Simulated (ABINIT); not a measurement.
Input of an ABINIT 10.8.3 (patched build) run:

Contents of run.abi:

```
ndtset 7
getwfk -1
scalecart1 3*0.9795861087
scalecart2 3*0.9864848297
scalecart3 3*0.9932883884
scalecart4 3*1.0000000000
scalecart5 3*1.0066227096
scalecart6 3*1.0131594038
scalecart7 3*1.0196128224

pp_dirpath "./"
pseudos "Ca.GGA_PBE-JTH.xml, F.GGA_PBE-JTH.xml"

acell 3*1.0 Angstrom
rprim
     3.7495730000     0.0000000000     0.0000000000
     0.0000000000     3.7495730000     0.0000000000
     0.0000000000     0.0000000000     3.0228940000
ntypat 2
znucl 20 9
natom 3
typat 1 2 2
xred
     0.0000000000     0.0000000000     0.5000000000
     0.5000000000     0.0000000000     0.0000000000
     0.0000000000     0.5000000000     0.0000000000

ecut 23.0
pawecutdg 45.0
pawxcdev 0

kptopt 1
ngkpt 7 7 9
nshiftk 1
shiftk 0.0 0.0 0.0

ixc 11

nband 16
occopt 3
tsmear 0.05 eV

nstep 100
tolvrs 1.0e-9

iomode 3
prtwf 1
prtden 0
prteig 0
prtebands 0
enunit 1
```

Potentials or basis: JTH PAW PBE v2.0.

Launch:

```bash
$ abinit run.abi > log 2>&1
```

Q: Predict the pressure derivative of the bulk modulus.

A: 4.5.

Q: Predict the equilibrium volume.

A: 14.13 Å³/atom.

Energy against volume, from the lowest point:
```
volume (Å³/atom)  energy (meV/atom)
          13.317              12.13
          13.600               4.93
          13.883               1.00
          14.167               0.00
          14.450               1.62
          14.733               5.58
          15.017              11.65
```

Caveat: pressures at fixed basis lie under the slope of the energies; the cell was scaled at fixed shape and fractional positions, which overstates the stiffness of a crystal with free parameters, most of all of layers and chains.

The PBE equation of state behind this (3 atoms in its input) took 3.1 min (wall time) on one thread of Intel Xeon Platinum 8488C (Sapphire Rapids). The host was shared with other jobs.
